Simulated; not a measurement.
# TaS2 (P-3m1): response to moved atoms and strain

How does TaS2 (P-3m1) push back when it is distorted? Each run changes the relaxed cell in one way.

Method: DFT r²SCAN, scalar-relativistic, plane waves, PAW.

## 1. The starting structure

Symmetry: P-3m1, No. 164, trigonal system. Conventional cell: a = 3.382 Å, b = 3.382 Å, c = 6.190 Å, α = 90.00°, β = 90.00°, γ = 120.00°. Ta (site symmetry -3m) has 6 S at 2.47 Å in its first shell of neighbours. S (site symmetry 3m) is surrounded by 3 Ta at 2.47 Å.

As a file:

```cif
data_structure
_symmetry_space_group_name_H-M 'P 1'
_symmetry_Int_Tables_number 1
_cell_length_a 3.3817
_cell_length_b 3.3817
_cell_length_c 6.1905
_cell_angle_alpha 90.000
_cell_angle_beta 90.000
_cell_angle_gamma 120.000
_cell_volume 61.31
loop_
_atom_site_label
_atom_site_type_symbol
_atom_site_fract_x
_atom_site_fract_y
_atom_site_fract_z
_atom_site_occupancy
Ta1 Ta 0.00000 0.00000 0.00000 1
S1 S 0.33333 0.66667 0.24457 1
S2 S 0.66667 0.33333 0.75543 1
```

An earlier run at r²SCAN left this cell at 20.436 Å³/atom and 0.02 GPa (12×12×6 mesh).

The changes: atom 2 (S) moved 0.05 Å along x; strain e2 = -0.02, atoms carried along; all atoms moved at random (σ = 0.15 Å), cell strained at random (1 %).

## 2. Atom 2 (S) moved 0.05 Å along x

The input, input.yaml:

```yaml
crystal:
  lattice:
    - [3.3816936074, 0.0, 0.0]
    - [-1.6908468037, 2.9286325718, 0.0]
    - [0.0, 0.0, 6.1904801332]
  atoms:
    - { symbol: Ta, position: [0.0, 0.0, 0.0], spin: 0.05 }
    - { symbol: S, position: [0.3481188242, 0.6666666667, 0.2445698221] }
    - { symbol: S, position: [0.6666666667, 0.3333333333, 0.7554301779] }
basis:
  ecutwfc: 500
  ecutrho_ratio: 4
kpoints:
  mp_grid: { grid: [12, 12, 6] }
hamiltonian:
  xc: r2scan
scf:
  occupations: { method: gaussian, width: 0.05 }
output:
  forces: true
  stress: true
  eigenvalues: true
  populations: true
  write_density: true
  write_potential: true
  elf: true
  volumetric_format: npy
magnetization:
  spin_polarized: true
checkpoint:
  read: start.run
  write: ck
  compress: false
  write_wavefunctions: false
  write_every: 100000
```

start.run holds the converged state of the cell before the atoms were moved.

Launch:

```sh
> dft run input.yaml --threads 4 --pin off --max-ram 7168MiB --backend cpu --events-out ev --progress --plain --runs-dir out
```

The log of the run (excerpt; [...] marks lines left out):

```text
Warning: checkpoint.read: the run can stay near the saved state's solution: 1 site(s) moved relative to the saved geometry (max |Δs| = 1.479e-2 fractional); the SCF starts from the saved state under `checkpoint.density_extrapolation: transplant`, in force with no word given. A run without [...]
Warning: RAYON_NUM_THREADS=4 ignored (pool sized by the plan → 4); use --threads N
[...]
Pseudopotentials: kind: paw
Pseudopotential: Ta, paw, valence charge 13, recommended cutoff 500 eV (meta_gga), Ta.paw
Pseudopotential: S, paw, valence charge 6, recommended cutoff 500 eV (meta_gga), S.paw
Functional definition: r2SCAN
[...]
Crystal: 3 atoms, lattice volume = 61.309 Å³
Basis set: ecut = 500 eV, 1547 PW (Γ), exchange–correlation on 100×100×192 points (64 copies of the dense FFT grid, shifted against one another)
Bands: 17, of which v1, the nominal top of the filled ones, is band 13 counted from 1 (12 counted from 0)
Symmetry: 1 space group operations
Space group: P1 (ITA 1), of the structure as read, at distance tolerance 3.9e-5 Å
Magnetic group: BNS 1.1 (UNI 1), of the structure as read, at distance tolerance 3.9e-5 Å
k-points: 436 of 864 (time reversal used)
[...]
Starting moments: Σ|m| = 0.05 μB on 1 of 3 sites; this step starts from the density that it was given
[...]
SCF iter   1: F=—  HF=-11759.472586 eV  |F-HF|=—  |Δ(HF+E_count)|=         —  Δρ=1.18e-3 (↑1.18e-3 ↓1.18e-3)  dr2=3.00e-3  dr2_τ=2.34e-3  dr2_m=5.03e-16  M=-0.000 μB ∫|m|=0.000 μB  β_m=1.20  ethr=1.19e-5  ⟨swp⟩=2.0  Hψ=112258  notcnv=0
[...]
spin=Collinear: Kerker preconditioning applied to the charge; magnetization (m = ρ↑ − ρ↓) channel mixes plain (no charge-response kernel on spin).
[...]
WARN: the starting moments were not kept: the SCF closed with an absolute magnetisation of 1.0e-7 μB, where they sum to 0.05 μB in size (1 site). That is at most 0.1 of that sum. Measured as dr2_m measures the in/out step, that magnetisation stands 1.3e-15 eV from none, at or under the [...]
this state was not tested for a lower state beside it, because the mixer in use, unlike msr1, does not test its closes by its own steps (another_mixer; see scf.mixing.algorithm and scf.lower_state_search)
SCF converged after 7 iterations
Magnetization: 0.0000 μB (12.5000 up, 12.5000 down)
Absolute magnetization: 0.0000 μB (∫|ρ↑−ρ↓|, with the PAW one-centre terms)
Spin contamination: 0.0000 ħ² per cell (⟨S²⟩ above its minimum at these occupations)
Per-site moments (μB) at R_I (Å): [(2.8991056949711134e-8, 1.0051445891271864), (-1.4357304217873939e-8, 1.0051445891271864), (-6.121605732429491e-9, 1.0191472265634594)]
Free energy (F): -11759.474288 eV
[...]
E sigma→0 (E₀):  -11759.473313 eV
Entropy (-TS):   -0.001950 eV (-0.650 meV/atom)
Fermi energy:    9.600847 eV
[...]
--- Forces (eV/Å), atoms counted from 1 ---
  atom   1  Ta     0.20512248     0.01295034    -0.02447447
  atom   2  S     -0.31097177    -0.01484959     0.02074211
  atom   3  S      0.10543615     0.00190067     0.00362472
[...]
--- Stress (GPa, compression-positive) ---
        0.088659       0.692955      -1.599115
        0.692954       0.060128      -0.065497
       -1.599135      -0.065499       0.095928
  P = ⅓ Tr σ = 0.0816 GPa (0.816 kbar)
--- Band table (eV; the first three rows and the last of 872) ---
  k-point 0 ↑: bands = ["-61.3392", "-27.1295", "-27.1190", "-27.1126", "-6.0508", "-4.2505", "2.5972", "5.2596", "5.3184", "7.7110", "8.5462", "8.5780", "9.6257", "9.6973", "9.7937", "13.4775", "13.6285"]
[...]
--- Löwdin populations: 3 sites ---
  site symbol       q [e]    m [muB]
     0     Ta     12.3292     0.0000
     1      S      6.2353    -0.0000
     2      S      6.2359    -0.0000
  spilling = 0.007983 (of n_electrons = 25.000000)
```

Wall time 56 s (4 threads of Arm Neoverse V2, shared host); peak memory 1.4 GiB.

In short: volume 20.436 Å³/atom, pressure 0.08 GPa, a metal on this mesh, no moment left.

Forces on the atoms, as numbers:

| atom | x (eV/Å) | y (eV/Å) | z (eV/Å) |
| --- | --- | --- | --- |
| Ta1 | 0.205 | 0.013 | -0.024 |
| S2 | -0.311 | -0.015 | 0.021 |
| S3 | 0.105 | 0.002 | 0.004 |

Density in a lattice plane of the grid's cell (edges 3.38 and 6.19 Å, at 0.000 of the third edge), which holds Ta.

Ten even steps from ' ' (0.01 e/Å³) to '@' (4.30 e/Å³):
```
@@@@%%==..          ..==%%@@
##**==..              ..==**
::....                  ....
            ......          
            ......          
                            
                            
                            
                            
                            
                            
                            
                            
                            
            ......          
            ......          
::....                  ....
##**==..              ..==**
@@@@%%==..          ..==%%@@
**@@@@++..          ..++@@@@
```
Columns run along the first of these edges and rows up along the second, over one cell in 14 and 20 even steps from the bottom left corner. Atoms in the plane (fractional): Ta at (0.00, 0.00).

ELF in the same plane.

Ten even steps from '0' (0.00) to '9' (0.78):
```
46972234322786
98742467642478
43225789875223
11247999997421
11358999998531
11257999997521
00136899986310
00013567653100
00000111110000
00000000000000
00000111110000
00013567653100
00125899986410
11247999998531
11257999998632
11247999998521
43224789885323
99742467642478
46972134322786
02883123213882
```
Columns run along the first of these edges and rows up along the second, over one cell in 14 and 20 even steps from the bottom left corner. Atoms in the plane (fractional): Ta at (0.00, 0.00).

Both are smooth fields of the valence electrons: close to the nuclei they are not physical.

The highest ELF values outside the cores: 0.94 beside S, off the lines to its neighbours, 0.9 Å from S; 0.87 in the shell around S, 0.8 Å from S.

ELF in the plane through atom 1 (Ta) and two of its nearest S neighbours, 7.2 Å on a side, that atom in the middle and its first bond to the right.

Values, 10 rows by 13 columns:
```
0.84 0.79 0.25 0.02 0.42 0.78 0.71 0.37 0.19 0.32 0.26 0.18 0.35
0.88 0.83 0.17 0.13 0.86 0.78 0.38 0.85 0.24 0.71 0.43 0.57 0.58
0.25 0.05 0.01 0.07 0.74 0.75 0.56 0.79 0.21 0.67 0.68 0.43 0.58
0.16 0.61 0.66 0.31 0.19 0.43 0.38 0.27 0.28 0.40 0.52 0.49 0.15
0.79 0.89 0.54 0.85 0.36 0.68 0.56 0.63 0.38 0.78 0.38 0.80 0.63
0.68 0.77 0.31 0.78 0.36 0.64 0.56 0.67 0.41 0.84 0.47 0.89 0.77
0.16 0.55 0.57 0.41 0.28 0.26 0.36 0.38 0.18 0.40 0.70 0.65 0.17
0.53 0.43 0.68 0.66 0.21 0.78 0.60 0.79 0.70 0.05 0.01 0.05 0.21
0.56 0.58 0.43 0.71 0.26 0.85 0.29 0.79 0.85 0.10 0.19 0.83 0.87
0.35 0.18 0.25 0.28 0.17 0.44 0.74 0.80 0.43 0.02 0.30 0.81 0.84
```
Atoms in the plane (Å from the middle): S (2.4, 0.0), S (-0.2, 2.5), Ta (2.3, 2.5), S (0.2, -2.5), S (-2.5, 0.0), Ta (0.0, 0.0), Ta (-2.3, -2.5).

## 3. Strain e2 = -0.02, atoms carried along

The input, input.yaml:

```yaml
crystal:
  lattice:
    - [3.3816936074, 0.0, 0.0]
    - [-1.6908468037, 2.8700599204, 0.0]
    - [0.0, 0.0, 6.1904801332]
  atoms:
    - { symbol: Ta, position: [0.0, 0.0, 0.0], spin: 0.05 }
    - { symbol: S, position: [0.3333333333, 0.6666666667, 0.2445698221] }
    - { symbol: S, position: [0.6666666667, 0.3333333333, 0.7554301779] }
basis:
  ecutwfc: 500
  ecutrho_ratio: 4
kpoints:
  mp_grid: { grid: [12, 12, 6] }
hamiltonian:
  xc: r2scan
scf:
  occupations: { method: gaussian, width: 0.05 }
output:
  forces: true
  stress: true
  eigenvalues: true
  populations: true
magnetization:
  spin_polarized: true
```

Launch:

```sh
> dft run input.yaml --threads 4 --pin off --max-ram 7168MiB --backend cpu --events-out ev --progress --plain --runs-dir out
```

The log of the run (excerpt; [...] marks lines left out):

```text
Warning: RAYON_NUM_THREADS=4 ignored (pool sized by the plan → 4); use --threads N
[...]
Pseudopotentials: kind: paw
Pseudopotential: Ta, paw, valence charge 13, recommended cutoff 500 eV (meta_gga), Ta.paw
Pseudopotential: S, paw, valence charge 6, recommended cutoff 500 eV (meta_gga), S.paw
Functional definition: r2SCAN
[...]
Crystal: 3 atoms, lattice volume = 60.083 Å³
Basis set: ecut = 500 eV, 1515 PW (Γ), exchange–correlation on 100×100×192 points (64 copies of the dense FFT grid, shifted against one another)
Bands: 17, of which v1, the nominal top of the filled ones, is band 13 counted from 1 (12 counted from 0)
Symmetry: 4 space group operations
Space group: C2/m (ITA 12), of the structure as read, at distance tolerance 3.9e-5 Å
Magnetic group: BNS 12.58 (UNI 65), of the structure as read, at distance tolerance 3.9e-5 Å
k-points: 242 of 864
[...]
Starting moments: Σ|m| = 0.05 μB on 1 of 3 sites
[...]
WARN: the starting moments were not kept: the SCF closed with an absolute magnetisation of 2.5e-5 μB, where they sum to 0.05 μB in size (1 site). That is at most 0.1 of that sum. Measured as dr2_m measures the in/out step, that magnetisation stands 9.6e-11 eV from none, at or under the [...]
Per-site moments (μB) at R_I (Å): [(-1.0955731831124863e-5, 1.0064668062364417), (-3.457305429940215e-7, 1.0064668062364417), (-3.4573054308314155e-7, 1.006466806236442)]
Free energy (F): -11759.463896 eV
[...]
E sigma→0 (E₀):  -11759.462840 eV
Entropy (-TS):   -0.002112 eV (-0.704 meV/atom)
Fermi energy:    9.866164 eV
[...]
--- Forces (eV/Å), atoms counted from 1 ---
  atom   1  Ta    -0.00000000     0.00000000     0.00000000
  atom   2  S      0.00000000     0.11941947     0.23869398
  atom   3  S     -0.00000000    -0.11941947    -0.23869398
[...]
--- Stress (GPa, compression-positive) ---
        1.448183       0.000000      -0.000000
        0.000000       4.827258       1.005893
       -0.000000       1.005892       1.960692
  P = ⅓ Tr σ = 2.7454 GPa (27.454 kbar)
--- Band table (eV; the first three rows and the last of 484) ---
  k-point 0 ↑: bands = ["-60.9759", "-26.7913", "-26.7663", "-26.7491", "-5.8922", "-4.0446", "2.7532", "5.4824", "5.6484", "7.9384", "8.8558", "8.9952", "9.8663", "9.9589", "10.0768", "13.8647", "13.9968"]
[...]
--- Löwdin populations: 3 sites ---
  site symbol       q [e]    m [muB]
     0     Ta     12.3566    -0.0000
     1      S      6.2211    -0.0000
     2      S      6.2211    -0.0000
  spilling = 0.008047 (of n_electrons = 25.000000)
```

Wall time 25 s (4 threads of Arm Neoverse V2, shared host); peak memory 0.86 GiB.

Read off: volume 20.028 Å³/atom, pressure 2.75 GPa, no gap, no moment left.

Forces on the atoms, as numbers:

| atom | x (eV/Å) | y (eV/Å) | z (eV/Å) |
| --- | --- | --- | --- |
| S2 | 0.000 | 0.119 | 0.239 |
| S3 | 0.000 | -0.119 | -0.239 |

## 4. All atoms moved at random (σ = 0.15 Å), cell strained at random (1 %)

The input, input.yaml:

```yaml
crystal:
  lattice:
    - [3.4096535921, -0.0110521933, 0.0059038166]
    - [-1.7143982762, 2.9703995544, 0.0063049115]
    - [0.0108074426, 0.0195668653, 6.1954046016]
  atoms:
    - { symbol: Ta, position: [0.0382806818, 0.0374838223, 0.0066221636], spin: 0.05 }
    - { symbol: S, position: [0.2744511558, 0.6358673244, 0.2234428658] }
    - { symbol: S, position: [0.6872681624, 0.3266488533, 0.7699349706] }
basis:
  ecutwfc: 500
  ecutrho_ratio: 4
kpoints:
  mp_grid: { grid: [12, 12, 6] }
hamiltonian:
  xc: r2scan
scf:
  occupations: { method: gaussian, width: 0.05 }
output:
  forces: true
  stress: true
  eigenvalues: true
  populations: true
magnetization:
  spin_polarized: true
```

Launch:

```sh
> dft run input.yaml --threads 4 --pin off --max-ram 7168MiB --backend cpu --events-out ev --progress --plain --runs-dir out
```

The log of the run (excerpt; [...] marks lines left out):

```text
Warning: RAYON_NUM_THREADS=4 ignored (pool sized by the plan → 4); use --threads N
[...]
Pseudopotentials: kind: paw
Pseudopotential: Ta, paw, valence charge 13, recommended cutoff 500 eV (meta_gga), Ta.paw
Pseudopotential: S, paw, valence charge 6, recommended cutoff 500 eV (meta_gga), S.paw
Functional definition: r2SCAN
[...]
Crystal: 3 atoms, lattice volume = 62.629 Å³
Basis set: ecut = 500 eV, 1591 PW (Γ), exchange–correlation on 100×108×192 points (64 copies of the dense FFT grid, shifted against one another)
Bands: 17, of which v1, the nominal top of the filled ones, is band 13 counted from 1 (12 counted from 0)
Symmetry: 1 space group operations
Space group: P1 (ITA 1), of the structure as read, at distance tolerance 4.0e-5 Å
Magnetic group: BNS 1.1 (UNI 1), of the structure as read, at distance tolerance 4.0e-5 Å
k-points: 436 of 864 (time reversal used)
[...]
Starting moments: Σ|m| = 0.05 μB on 1 of 3 sites
[...]
WARN: the starting moments were not kept: the SCF closed with an absolute magnetisation of 1.7e-5 μB, where they sum to 0.05 μB in size (1 site). That is at most 0.1 of that sum. Measured as dr2_m measures the in/out step, that magnetisation stands 4.7e-11 eV from none, at or under the [...]
Per-site moments (μB) at R_I (Å): [(6.734494300213352e-6, 0.925239685956506), (5.308206205555204e-7, 0.925239685956506), (2.397036520497638e-8, 0.9900804524117379)]
Free energy (F): -11758.992836 eV
[...]
E sigma→0 (E₀):  -11758.991649 eV
Entropy (-TS):   -0.002375 eV (-0.792 meV/atom)
Fermi energy:    9.380925 eV
[...]
--- Forces (eV/Å), atoms counted from 1 ---
  atom   1  Ta    -0.50414152    -1.81752560    -1.94668338
  atom   2  S      1.10985713     1.43870586     2.87458723
  atom   3  S     -0.60571959     0.37882300    -0.92790140
[...]
--- Stress (GPa, compression-positive) ---
        4.583283      -3.362713       5.914610
       -3.362712      10.336147       3.459240
        5.914610       3.459241      13.033659
  P = ⅓ Tr σ = 9.3177 GPa (93.177 kbar)
--- Band table (eV; the first three rows and the last of 872) ---
  k-point 0 ↑: bands = ["-61.4309", "-27.3561", "-27.3164", "-27.2251", "-6.6150", "-4.5447", "2.3634", "4.1656", "4.5833", "7.2167", "7.4781", "7.5942", "9.4286", "9.9468", "10.2052", "12.8939", "13.9340"]
[...]
--- Löwdin populations: 3 sites ---
  site symbol       q [e]    m [muB]
     0     Ta     12.3783     0.0000
     1      S      6.1764     0.0000
     2      S      6.2438    -0.0000
  spilling = 0.008059 (of n_electrons = 25.000000)
```

It took 2.1 min on 4 threads of Arm Neoverse V2, shared host; peak memory 1.4 GiB.

Result: volume 20.876 Å³/atom, pressure 9.32 GPa, no gap, no moment left.

Forces on the atoms, as numbers:

| atom | x (eV/Å) | y (eV/Å) | z (eV/Å) |
| --- | --- | --- | --- |
| Ta1 | -0.504 | -1.818 | -1.947 |
| S2 | 1.110 | 1.439 | 2.875 |
| S3 | -0.606 | 0.379 | -0.928 |

## 5. The distortions side by side

| change | change of free energy (meV/atom) | largest force (eV/Å) | largest change of stress (GPa) |
| --- | --- | --- | --- |
| atom 2 (S) moved 0.05 Å along x | 2.57 | 0.312 | 1.60 |
| strain e2 = -0.02, atoms carried along | 6.04 | 0.267 | 4.81 |
| all atoms moved at random (σ = 0.15 Å), cell strained at random (1 %) | 163.06 | 3.401 | 13.02 |

Moving atom 2 by 0.05 Å meets a restoring force of 0.311 eV/Å along the move, a force constant of about 6.2 eV/Å². The strain e2 = -0.02 changes that stress component by +4.81 GPa (compression positive), a ratio of 241 GPa; that is a secant over a finite strain with the atoms carried along, not the elastic constant. No change lowers the energy by more than 0.5 meV/atom; other distortions weren't tried. Spin–orbit coupling is left out, though the cell holds Ta; in elements this heavy it can shift levels and gaps by tenths of an eV. A run loses the moments it was seeded with; other starts can end magnetic. No dispersion term is included, so distances between weakly bound layers or units are the least certain numbers.
